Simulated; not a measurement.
# BeTe (F-43m): settings compared, part 2 of 2

Earlier steps stand in the parts before.

## 3. Band structure, PBE, spin-orbit coupling, no magnetisation

input.yaml

```yaml
crystal:
  lattice:
    - [0.0, 2.77, 2.77]
    - [2.77, 0.0, 2.77]
    - [2.77, 2.77, 0.0]
  atoms:
    - { symbol: Te, position: [0.75, 0.75, 0.75] }
    - { symbol: Be, position: [0.0, 0.0, 0.0] }
hamiltonian:
  xc: pbe
  pseudopotentials: { kind: paw_fr }
magnetization:
  noncollinear: true
  spin_orbit: true
kpoints:
  mp_grid: { grid: [8, 8, 8] }
  band_path:
    path:
      - [[0.0, 0.0, 0.0], [0.5, 0.0, 0.5], [0.5, 0.25, 0.75], [0.375, 0.375, 0.75], [0.0, 0.0, 0.0], [0.5, 0.5, 0.5], [0.625, 0.25, 0.625], [0.5, 0.25, 0.75], [0.5, 0.5, 0.5], [0.375, 0.375, 0.75]]
      - [[0.625, 0.25, 0.625], [0.5, 0.0, 0.5]]
    npoints: 14
scf:
  occupations: { method: fermi_dirac, width: 0.05 }
  n_extra_bands: 6
output:
  forces: true
  stress: true
  eigenvalues: true
  fatbands: false
```

Potentials or basis: built-in PAW.

On the command line:

```sh
$ dft run input.yaml --threads 2 --pin off --max-ram 5120MiB --backend cpu --events-out ev --progress --plain --runs-dir out
```

The log of the run:

```text
Warning: RAYON_NUM_THREADS=2 ignored (pool sized by the plan → 2); use --threads N
scf.n_extra_bands = 6 over 18 filled bands (N_el = 18.0): the run solves 24 bands
Engine: dft, aarch64-unknown-linux-gnu
Pseudopotentials: kind: paw_fr
Pseudopotential: Te, paw_fr, valence charge 16, recommended cutoff 420 eV (normal), Te.paw#standard-fr
Pseudopotential: Be, paw_fr, valence charge 2, recommended cutoff 420 eV (normal), Be.paw#standard-fr
Functional definition: PBE
  parameter kappa = 0.804
  parameter beta = 0.06672455060314922
  exchange = pbe_x(kappa = kappa, mu = beta*pi^2/3)
  correlation = pbe_c(beta = beta)
non-collinear run that drives no moment, with spin-orbit: no starting moment large enough to seed its density (crystal.atoms[].spin), no starting occupations that ask for one, no magnetisation constraint and no magnetic field, so the semilocal B_xc is pinned to zero
Crystal: 2 atoms, lattice volume = 42.508 Å³
Basis set: ecut = 420 eV, 869 PW (Γ), exchange–correlation on 54×54×54 points (8 copies of the dense FFT grid, shifted against one another)
Bands: 24, of which v1, the nominal top of the filled ones, is band 18 counted from 1 (17 counted from 0)
Symmetry: 24 space group operations + 24 with time reversal
Magnetic group: BNS 216.75 (UNI 1577), of the structure as read, at distance tolerance 3.5e-5 Å
k-points: 29 of 512 (time reversal used)
Projection manifold: j_resolved (fully-relativistic pseudo-atomic orbitals)
Non-local potential: Te, projectors of the file, l = 0: 2, l = 1: 4, l = 2: 4, l = 3: 4
[... 25 lines left out ...]
Harris-Foulkes:  -7076.107918 eV  (|F-HF|=3.87e-10)
Internal energy: -7076.107918 eV  (E = F + TS)
E sigma→0 (E₀):  -7076.107918 eV
Fermi energy:    9.162577 eV
--- Per-component energies (eV) ---
  E_band       = -257.905123
  E_kinetic    = 201.453709
  E_local      = -1327.775732  (includes V_loc(G=0)·N_el)
  E_nonlocal   = -304.403430
  E_hartree    = 840.499509
  E_xc         = -144.082681
  E_vxc        = -125.019429  (∫ρ·V_xc dr)
  E_paw        = -4725.883288  (= ΣΔE_a)
  E_vpaw       = -383.157902  (= ΣTr[D̂ρ^β])
  E_aug_tail   = -0.000212  (compensation charges beyond the density's cutoff)
  E_ewald      = -1615.915793
  E_smearing   = -0.000000  (= −TS)
  E_closure    = 0.000000  (closes the sum)
  Σ components = -7076.107918   (vs F -7076.107918, Δ=0.00e0)
--- Forces (eV/Å), atoms counted from 1 ---
  atom   1  Te    -0.00000000     0.00000000     0.00000000
  atom   2  Be    -0.00000000     0.00000000     0.00000000
  max |Σ_I F_I| component: 3.19e-16 eV/Å
--- Stress (GPa, compression-positive) ---
        4.287340      -0.000000      -0.000000
       -0.000000       4.287340       0.000000
       -0.000000       0.000000       4.287340
  P = ⅓ Tr σ = 4.2873 GPa (42.873 kbar)
--- Band table (eV; the first three rows and the last of 29) ---
  k-point 0: bands = ["-29.0740", "-29.0740", "-29.0740", "-29.0740", "-27.6184", "-27.6184", "-27.6084", "-27.6084", "-27.6084", "-27.6084", "-4.5294", "-4.5294", "7.4342", "7.4342", "8.3894", "8.3894", "8.3894", "8.3894", "11.6385", "11.6385", "11.7049", "11.7049", "11.7049", "11.7049"]
  k-point 1: bands = ["-29.0739", "-29.0738", "-29.0734", "-29.0734", "-27.6178", "-27.6178", "-27.6085", "-27.6085", "-27.6080", "-27.6077", "-4.3710", "-4.3710", "6.5547", "6.5547", "7.6557", "7.6557", "8.1122", "8.1135", "11.7222", "11.7222", "12.0088", "12.0088", "12.0870", "12.0976"]
  k-point 2: bands = ["-29.0737", "-29.0734", "-29.0722", "-29.0722", "-27.6165", "-27.6165", "-27.6086", "-27.6086", "-27.6066", "-27.6063", "-3.9311", "-3.9311", "4.5582", "4.5582", "7.1012", "7.1012", "7.6179", "7.6199", "11.5364", "11.5364", "12.5480", "12.5480", "12.6482", "12.6644"]
  k-point 28: bands = ["-29.0717", "-29.0713", "-29.0711", "-29.0704", "-27.6138", "-27.6131", "-27.6063", "-27.6060", "-27.6057", "-27.6056", "-2.4760", "-2.4760", "3.0991", "3.4363", "3.8522", "4.3125", "4.6678", "4.7214", "13.3761", "13.4083", "13.6206", "13.6444", "13.7736", "13.7751"]
```

bands.tsv:

```text
[... 163 lines left out ...]
```

Wall time 14 s (2 threads of Arm Neoverse V1, shared host); peak memory 0.42 GiB.

Results:

- Free energy: -7076.1079 eV
- Pressure: 4.3 GPa
- Band gap on the k mesh: 1.57 eV, indirect (least direct gap 3.25 eV)
- Band gap along the path: 1.57 eV, indirect (least direct gap 3.25 eV)

Levels at the corners of the path, in eV from the valence-band top:
| point | band 16 | band 17 | band 18 | band 19 | band 20 | band 21 |
| --- | --- | --- | --- | --- | --- | --- |
| Γ | 0.00 | 0.00 | 0.00 | 3.25 | 3.25 | 3.32 |
| X | -3.33 | -2.93 | -2.93 | 1.57 | 1.57 | 2.32 |
| W | -4.08 | -3.72 | -3.67 | 4.99 | 5.02 | 5.23 |
| K | -4.32 | -2.68 | -2.67 | 2.33 | 2.36 | 4.97 |
| Γ | 0.00 | 0.00 | 0.00 | 3.25 | 3.25 | 3.32 |
| L | -1.78 | -1.27 | -1.27 | 2.93 | 2.93 | 4.26 |
| U | -4.32 | -2.68 | -2.67 | 2.33 | 2.36 | 4.97 |
| W | -4.08 | -3.72 | -3.67 | 4.99 | 5.02 | 5.23 |
| L | -1.78 | -1.27 | -1.27 | 2.93 | 2.93 | 4.26 |
| K | -4.32 | -2.68 | -2.67 | 2.33 | 2.36 | 4.97 |
| U | -4.32 | -2.68 | -2.67 | 2.33 | 2.36 | 4.97 |
| X | -3.33 | -2.93 | -2.93 | 1.57 | 1.57 | 2.32 |
